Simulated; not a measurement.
**Calculated ³³S NMR of the central transition for K₂PbS₂O₈**

Cell: a computed structure from the Materials Project (it need not be an observed phase).

```
CELL_PARAMETERS angstrom
2.79672 1.61468 7.08379
-2.79672 1.61468 7.08379
0.00000 -3.22937 7.08379
ATOMIC_POSITIONS crystal
K 0.79627 0.79627 0.79627
K 0.20372 0.20372 0.20372
Pb 0.00000 0.00000 0.00000
S 0.59906 0.59906 0.59906
S 0.40094 0.40094 0.40094
O 0.72071 0.72071 0.28319
O 0.28319 0.72071 0.72071
O 0.72071 0.28319 0.72071
O 0.27929 0.71681 0.27929
O 0.27929 0.27929 0.71681
O 0.33126 0.33126 0.33126
O 0.66874 0.66874 0.66874
O 0.71681 0.27929 0.27929
```

Sites (sets of like atoms) are named by element and the number of their first atom in this list.

The numbers come from a DFT calculation (r2SCAN, plane waves and PAW, scalar-relativistic, 500 eV cutoff, Γ-centred 5×5×5 k-points, Fermi–Dirac smearing 0.02 eV).

³³S has I = 3/2 and Q = -69.40 mb (Pyykkö 2018); at 23.5 T its Larmor frequency is ν₀ = 76.9 MHz. Only the quadrupole interaction is simulated: positions count from each site's isotropic chemical shift, and J coupling is left out, as are shift anisotropy and dipolar coupling, which fast spinning averages.

Simulated pattern of one S site (fast magic-angle spinning, Gaussian broadening 0.06 kHz):

(offset (kHz), height): (-1.596, 0), (-1.549, 1), (-1.502, 4), (-1.455, 5), (-1.408, 5), (-1.361, 5), (-1.314, 5), (-1.267, 6), (-1.220, 6), (-1.173, 6), (-1.126, 6), (-1.079, 6), (-1.032, 8), (-0.985, 36), (-0.938, 79), (-0.891, 59), (-0.844, 46), (-0.797, 41), (-0.750, 38), (-0.703, 37), (-0.656, 36), (-0.609, 36), (-0.562, 37), (-0.515, 38), (-0.468, 40), (-0.421, 43), (-0.374, 48), (-0.327, 56), (-0.280, 79), (-0.233, 100), (-0.186, 30), (-0.139, 1)

Problem. Which |C_Q| and η does the pattern imply?

Solution. The pattern spans 1.32 kHz before broadening and its centre of gravity is at -0.614 kHz, which fixes P_Q; the places of the horns and steps fix η. That gives P_Q = 1.37 MHz, |C_Q| = 1.37 MHz and η = 0.00. The sign of C_Q can't be read from the pattern.

An axis of threefold or higher order runs through S, so V_zz lies along it and η is zero.

The largest force is 0.5 eV/Å, so the atoms aren't at the calculated equilibrium and relaxing them would move these values.

The run took 54 s of wall time (54 s of CPU time) and 1.5 GiB at its peak, on 1 thread of Arm Neoverse V1 (aarch64; 8 cores open to the job, memory cap 2.5 GiB, no GPU), a shared host with a load of 0.8 a core.
